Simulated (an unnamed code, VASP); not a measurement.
Two plane-wave programs on TaC

```xyz
2
Lattice="0.0000 2.2270 2.2270 2.2381 0.0000 2.2270 2.2381 2.2270 0.0000" Properties=species:S:1:pos:R:3 pbc="T T T"
Ta    0.0000    0.0000    0.0000
C     2.2381    2.2270    2.2270
```

Change from the starting cell: strain +0.0050 x Voigt [1, 0, 0, 0, 0, 0], atoms carried along.

Alike in both runs: task single point; functional PBE; k mesh 18 × 18 × 18; occupations gaussian, width 0.15 eV; no spin polarisation.

|  | VASP | unnamed code |
| --- | --- | --- |
| version | VASP 6.6.1 | unnamed code |
| potentials or method | VASP PAW PBE potentials, release 64 (Ta_pv, C) | scalar-relativistic, plane waves, PAW |
| plane-wave cutoff (eV) | 520 | 420 |
| valence electrons in the cell | 15 | 17 |

|  | VASP | unnamed code | unnamed code less VASP |
| --- | --- | --- | --- |
| gap on the k mesh at the Fermi level (eV) | none | none | - |
| pressure (GPa) | 3.9 | 3.2 | -0.71 |
| largest component of the traceless stress (GPa) | 1.95 | 1.95 | -0.007 |

A gap of «none» marks a metal or a gap that the smearing closes. The functional is the same, so the differences come from potentials, cutoffs and numerics. The two sets of potentials don't hold the same shells in valence.

The runs have no spin-orbit coupling, so splittings on Ta are missing.
